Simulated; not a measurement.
A (010) slab of SrPb (Cmcm (No. 63)), 8 planes, outer planes Pb (top) and Pb (bottom), with 8 atoms (Sr4Pb4) in a surface cell of A = 24.089 Å², as cut from the bulk:

```xyz
8
Lattice="4.6981 0.0000 0.0000 0.0000 5.1273 0.0000 0.0000 0.0000 25.3102" Properties=species:S:1:pos:R:3 pbc="T T T"
Pb    3.5236    0.0000    7.5000
Sr    1.1745    2.5636    8.1038
Sr    3.5236    0.0000   10.9978
Pb    1.1745    2.5636   11.6016
Pb    3.5236    2.5636   13.7086
Sr    1.1745    0.0000   14.3124
Sr    3.5236    2.5636   17.2064
Pb    1.1745    0.0000   17.8102
```

Theory: DFT PBE, scalar-relativistic, plane waves, PAW. Cutoff 420 eV; k points 8×7×1 on the computed 8-atom cell (Γ-centred); Gaussian smearing, width 0.10 eV; no spin polarisation.

Against the same 8 atoms in the bulk, the slab as cut lies 2.435 eV higher and the relaxed slab 2.394 eV higher.

Q: Work out the surface energy before and after relaxation.

A: The slab has two faces, so γ = (E_slab − N·E_bulk)/(2A), the mean of both. As cut: 2.435/(2 × 24.089) = 0.0505 eV/Å², and 1 eV/Å² = 16.02 J/m², so γ = 0.81 J/m². Relaxed: 2.394/(2 × 24.089) = 0.0497 eV/Å² = 0.80 J/m². Relaxation recovers 1.7 % of the cost of cutting.

Q: What is the ideal work of this cut, per area?

A: Griffith's ideal work is 2γ: 1.62 J/m² if the new faces stay rigid, 1.59 J/m² if they relax. Other cuts parallel to this plane can cost less. One thickness was run, 8 planes, so γ can still shift with it.

Wall-clock times, where recorded: PBE single point (2 runs, 4 to 8 atoms), 13 to 85 s each; PBE relaxation (8 atoms), 6.7 min; PBE cell relaxation (4 atoms), 13 min. They ran on one thread of Intel Xeon 6975P-C (Granite Rapids) or Intel Xeon at 2.5 GHz (Skylake/Cascade Lake), where recorded. The times give a sense of scale, and aren't a controlled comparison. Some hosts were shared with other jobs. The program was a development build.
